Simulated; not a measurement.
Debugging a calculation of Ni3Ge

Someone meant to compute Ni3Ge with PBEsol, plane waves and PAW and wrote this input.

```yaml
crystal:
  lattice:
    - [3.5303341067, 0.0, 0.0]
    - [0.0, 3.5303341067, 0.0]
    - [0.0, 0.0, 3.5303341067]
  atoms:
    - { symbol: Ni, position: [0.5, 0.0, 0.5] }
    - { symbol: Ni, position: [0.0, 0.5, 0.5] }
    - { symbol: Ni, position: [0.5, 0.5, 0.0] }
    - { symbol: Ge, position: [0.0, 0.0, 0.0] }
basis:
  ecutwfc: 420
kpoints:
  mp_grid: { grid: [12, 12, 12] }
hamiltonian:
  xc: pbesol
scf:
  occupations: { method: gaussian, width: 0.1 }
  n_extra_bands: 0
output:
  forces: true
  stress: true
  eigenvalues: true
```

Command:

```bash
dft run input.yaml --threads 1 --pin off --max-ram 2560MiB --backend cpu --events-out ev --progress --plain --runs-dir out
```

From the log:

```text
Error: inconsistent input (scf.n_extra_bands, scf.occupations.method): n_bands = 34 leaves no empty band above the 34 bands per channel that the deck's 68 electrons occupy, and the occupations search for the Fermi level (a smearing at a finite width, or tetrahedra): a level found among occupied bands alone can fill a metal as an insulator …
```

Problem. Which fault does the input hold?
A. Spin-orbit coupling without non-collinear spin
B. No empty bands beside a smearing
C. An SCF threshold too tight for the iterations allowed
D. A charge on a gapped cell under fixed occupations
E. Lattice vectors in bohr read as angstrom

Solution. B. A smearing spreads electrons over states above the Fermi level, and these must be among the bands solved. The cure is more bands.

Mended input, as a difference:

```diff
 scf:
-  n_extra_bands: 0
```

With the mended input the run converges and gives a pressure of -0.99 GPa, no gap.

The mended run took 21 s on 1 thread of Intel(R) Xeon(R) Processor @ 2.50GHz (Skylake/Cascade Lake) (shared host), peak memory 0.43 GiB.